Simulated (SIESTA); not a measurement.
CuAu:

```xyz
2
Lattice="1.4431 0.8331 4.2562 -1.4431 0.8331 4.2562 0.0000 -1.6663 4.2562" Properties=species:S:1:pos:R:3 pbc="T T T"
Au    0.0000    0.0000    0.0000
Cu    0.0000    0.0000    6.3843
```

The cell comes from a database or a generator and needn't be the stable form of this composition.

- Program: SIESTA 5.4.2
- Task: single point
- Functional: PBE
- Potentials or basis: PseudoDojo 0.4 standard (PBE files)
- Basis: DZP (energy shift 0.003 Ry; two zetas on semicore shells)
- Grid cutoff: 800 Ry
- Energy shift: 0.003 Ry
- k mesh: 11 × 11 × 11
- Occupations: fermi-dirac, width 0.05 eV
- Spin: no spin polarisation

On this cell: pressure -0.1 GPa; largest force under 0.003 eV/Å; band gap on the k mesh none (metal or under the smearing width).

The same run follows on a disturbed copy (atoms moved at random, drawn with an rms of 0.05 Å):

```xyz
2
Lattice="1.4431 0.8331 4.2562 -1.4431 0.8331 4.2562 0.0000 -1.6663 4.2562" Properties=species:S:1:pos:R:3 pbc="T T T"
Au   -0.0200    0.0292   -0.0081
Cu   -0.0010    0.0019    6.3932
```

Question: What does the disturbed cell give?

Answer: The energy (extrapolated to zero smearing) moves by +1.1 meV/atom; pressure 0.0 GPa; largest force 0.153 eV/Å; band gap on the k mesh none (metal or under the smearing width).

Forces on the atoms (eV/Å):
```
Au   0.039 -0.053  0.138
Cu  -0.040  0.053 -0.137
```

Stress tensor (GPa, compression positive):
```
-1.00 -0.02  0.08
-0.02 -1.08 -0.05
 0.08 -0.05  1.95
```

Caveats: short orbitals over semicore shells can move pressures by several GPa; the basis of atomic orbitals isn't converged, which shifts pressures, moduli and gaps.

Of two timed runs behind this (PBE single point; inputs of 2 atoms), the shorter needed 2.1 min of wall time and the longer 2.2 min, on one thread of Arm Neoverse V1. Launch command of the longer: `siesta < CuAu.fdf > CuAu.out 2>&1`. The hosts were shared with other jobs.
